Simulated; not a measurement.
Clean, relaxed (101) surface of Si$_{2}$Mo, space group I4/mmm (No. 139) (top face towards +c; atoms held fixed, by place in the list: 1, 2, 3, 4):

```yaml
crystal:
  lattice:
    - [3.19007, 0.00000, 0.00000]
    - [-1.59504, 4.22346, 0.00000]
    - [0.00000, 0.00000, 24.88707]
  atoms:
    - { symbol: Si, position: [0.42990, 0.85980, 0.34154] }
    - { symbol: Mo, position: [0.14263, 0.28525, 0.38131] }
    - { symbol: Si, position: [0.85536, 0.71071, 0.42108] }
    - { symbol: Si, position: [0.57253, 0.14505, 0.46023] }
    - { symbol: Mo, position: [0.28450, 0.56908, 0.49985] }
    - { symbol: Si, position: [0.99840, 0.99676, 0.54043] }
    - { symbol: Si, position: [0.71355, 0.42693, 0.57997] }
    - { symbol: Mo, position: [0.42168, 0.84385, 0.61606] }
    - { symbol: Si, position: [0.13191, 0.26250, 0.65225] }
```

Level of theory: DFT PBEsol, scalar-relativistic, plane waves, PAW. Plane waves to 420 eV, a k mesh through Γ of 10×7×1 on the computed 9-atom cell and Gaussian smearing (0.10 eV); no spin polarisation. The cell repeats along c with a dipole correction in the vacuum.

CH is put at the hollow (Mo-Si) at (0.78, 0.55) site, one adsorbate per 13.5 Å², and relaxed. E_ads counts from the clean slab and the free adsorbate (spin-polarised where it has unpaired electrons); negative means bound. Heights count from the highest slab atom after relaxation. Bonded neighbours lie within 1.25 times the sum of covalent radii (1.35 for H) and, on that scale, within 12 % of the closest. With the adsorbate the cell is lengthened along c to keep the vacuum.

Question: How strongly does it bind, and where does its anchoring atom end?

Answer: -5.96 eV; at (0.80, 0.58), 4 bonded neighbours (Mo and Si).

Question: How high does its anchoring atom sit over the highest slab atom, and what is the shortest contact with the surface?

Answer: 0.55 Å; C–Si 2.02 Å.

Question: The clean face has a work function of 5.03 eV. How does the adsorbate change it?

Answer: By -0.94 eV.

Question: Does the adsorbate stay in one piece?

Answer: Yes.

Each end is the local minimum or symmetric point that its start leads to. The slab is only 7.9 Å thick, so the energies aren't converged with thickness.

Wall-clock times, where recorded: PBEsol relaxation (5 runs, 2 to 11 atoms), 30 s to 4.4 min each on 1 to 4 threads; PBEsol cell relaxation (3 atoms), 3.2 min on one thread. They ran on various Arm Neoverse and Intel Xeon processors (where recorded). Launch command of the longest: `dft run input.yaml --threads 4 --pin off --max-ram 10240MiB --backend cpu --events-out ev --progress --plain --runs-dir out`. Each time covers all that its run computed. Some hosts were shared with other jobs. The program was a development build.
